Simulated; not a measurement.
## KCdF3: do energies and stresses tell the same story?

The calculation used an electronic-structure code, DFT PBE, scalar-relativistic, plane waves, PAW.

Settings: cutoff 420 eV, Γ-centred mesh 6×6×6 on the computed 5-atom cell, Gaussian smearing of 0.02 eV; no spin polarisation.

Relaxed cell: Pm-3m, a = 4.459 Å, b = 4.459 Å, c = 4.459 Å, α = 90.00°, β = 90.00°, γ = 90.00°, 5 atoms in the primitive cell. Whether it is the stable form of this composition wasn't checked.

Energies at zero smearing and pressures from the stress tensor, at volumes with shape and atoms relaxed:
```csv
V (Å³/atom),E − E(first) (meV/atom),P (GPa)
15.605,0.00,9.63
16.137,-26.69,6.57
16.669,-44.17,4.01
17.201,-53.82,1.86
17.733,-56.90,0.05
18.265,-54.43,-1.47
18.797,-47.38,-2.74
19.506,-32.05,-4.13
```

Q: Check P = −dE/dV between neighbouring volumes, and get the bulk modulus from the pressures alone.

A: With 1 eV/Å³ = 160.2 GPa:
```csv
middle V (Å³/atom),−ΔE/ΔV (GPa),mean P (GPa)
15.871,8.037,8.101
16.403,5.266,5.287
16.935,2.906,2.930
17.467,0.928,0.952
17.999,-0.743,-0.709
18.531,-2.124,-2.105
19.151,-3.464,-3.438
```

The two differ by 0.06 GPa at most. The mean of two end pressures misses the average over a step by about ΔV² P″/12, up to 0.04 GPa here; with that taken off 0.02 GPa remains. Around V = 17.733 Å³/atom, the two neighbours give B = −V ΔP/ΔV = 17.733 × 3.32 / 1.064 = 55.4 GPa, against B0 = 54.9 GPa from the Birch–Murnaghan fit of the energies.

Symmetry holds off the tilts and polar distortions that many cubic perovskites undergo.

Wall time of the runs with 5 atoms in the input, where recorded: PBE single point (8 runs), 1.6 to 31 s each; PBE cell relaxation, 12 s. They ran on one thread of Intel Xeon Platinum 8488C (Sapphire Rapids). Launch command: `dft run input.yaml --threads 1 --pin off --max-ram 2560MiB --backend cpu --events-out ev --progress --plain --runs-dir out`. Each time covers all that its run computed. The hosts were shared with other jobs. The program was a development build.
